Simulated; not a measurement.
**How stiff is this cell of VN?**

Cell: a structure deposited in the COD, whose atoms a relaxation with PBE at fixed cell left in place.

```
CELL_PARAMETERS angstrom
0.00000 2.06400 2.06400
2.06400 0.00000 2.06400
2.06400 2.06400 0.00000
ATOMIC_POSITIONS crystal
V 0.00000 0.00000 0.00000
N 0.50000 0.50000 0.50000
```

Sites (sets of like atoms) are named by element and the number of their first atom in this list.

All values are calculated (DFT, PBE, plane waves and PAW, scalar-relativistic, collinear spin, 420 eV cutoff, Γ-centred 19×19×19 k-points, Fermi–Dirac smearing 0.05 eV), not measured. Start moments as typed (μB): 2 on each V, none on the rest.

The cell is stretched along z (the third Cartesian axis of the run's cell), x and y held, and the ions relax again each time. Tension counts as positive.

| strain along z (%) | stress along z (GPa) | stress along x (GPa) |
| --- | --- | --- |
| -3 | -18.8 | -2.7 |
| -2 | -10.5 | -1.0 |
| -1 | -3.5 | 0.8 |
| 0 | 2.5 | 2.5 |
| +1 | 7.9 | 4.2 |
| +2 | 12.7 | 5.7 |
| +3 | ? | ? |

**Question.** Estimate the row at +3 % from the others.

**Answer.** stress along z (GPa): 16.9; stress along x (GPa): 7.1. Worked: parabolas through the other 6 rows give 16.3 and 7.3 GPa at +3 %. Their slopes at zero strain are 582 GPa (C₁₁) and 166 GPa (C₁₂). They hold at this cell, where the calculated pressure is -2.5 GPa, and with no gap in the run.

All values belong to this cell and structure model. The start moments die out, and the run ends without spin.

Timing: 7 timed runs behind this (inputs of 2 atoms) took 17 to 48 s of wall time each (median 41 s), on one thread of Intel Xeon Platinum 8259CL (Skylake/Cascade Lake). Launch command: `dft run input.yaml --threads 1 --pin off --max-ram 3072MiB --backend cpu --events-out ev --progress --plain --runs-dir out`. The hosts were shared with other jobs. The program was a development build.
